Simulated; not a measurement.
# TiRu: a single-point run

Aim: a sound single-point run of TiRu. The structure is shown as the input types it.

Method: DFT, PBE, all-electron LAPW, scalar-relativistic.

## Step 1: The starting structure

It takes space group Pm-3m (No. 221, cubic). Conventional cell: a = 3.117 Å, b = 3.117 Å, c = 3.117 Å, α = 90.00°, β = 90.00°, γ = 90.00°. Ti (site symmetry m-3m) is surrounded by 8 Ru at 2.70 Å. Ru (site symmetry m-3m) is surrounded by 8 Ti at 2.70 Å.

Coordinates:

```
CELL_PARAMETERS angstrom
3.11729 0.00000 0.00000
0.00000 3.11729 0.00000
0.00000 0.00000 3.11729
ATOMIC_POSITIONS crystal
Ti 0.50000 0.50000 0.50000
Ru 0.00000 0.00000 0.00000
```

## Step 2: Input and run

The input, input.yaml:

```yaml
crystal:
  lattice:
    - [3.1172876264, 0.0, 0.0]
    - [0.0, 3.1172876264, 0.0]
    - [0.0, 0.0, 3.1172876264]
  atoms:
    - { symbol: Ti, position: [0.5, 0.5, 0.5] }
    - { symbol: Ru, position: [0.0, 0.0, 0.0] }
kpoints:
  mp_grid: { grid: [12, 12, 12] }
scf:
  occupations: { method: gaussian, width: 2.0 }
  max_iter: 75
hamiltonian:
  xc: pbe
  pseudopotentials: { kind: all_electron, lapw: { basis_error: 0.0005 } }
output:
  forces: true
  stress: true
  eigenvalues: true
```

Run with:

```
> dft run input.yaml --threads 1 --pin off --max-ram 2048MiB --backend cpu --events-out ev --progress --plain --runs-dir out
```

**Question.** How will this run end, and is anything wrong with its input?

The program finished normally. Convergence says nothing about whether the input makes sense.

Look at the input: scf.occupations.method is gaussian; scf.occupations.width is 2.0. Occupations are smeared over electronvolts, wider than many features of the bands.

To check: set scf.occupations.method to fermi_dirac and scf.occupations.width to 0.05.

Cost: of two timed runs behind this (inputs of 2 atoms), the shorter needed 25 s of wall time and the longer 27 s, on one thread of Arm Neoverse V1. The hosts were shared with other jobs. The program was a development build.
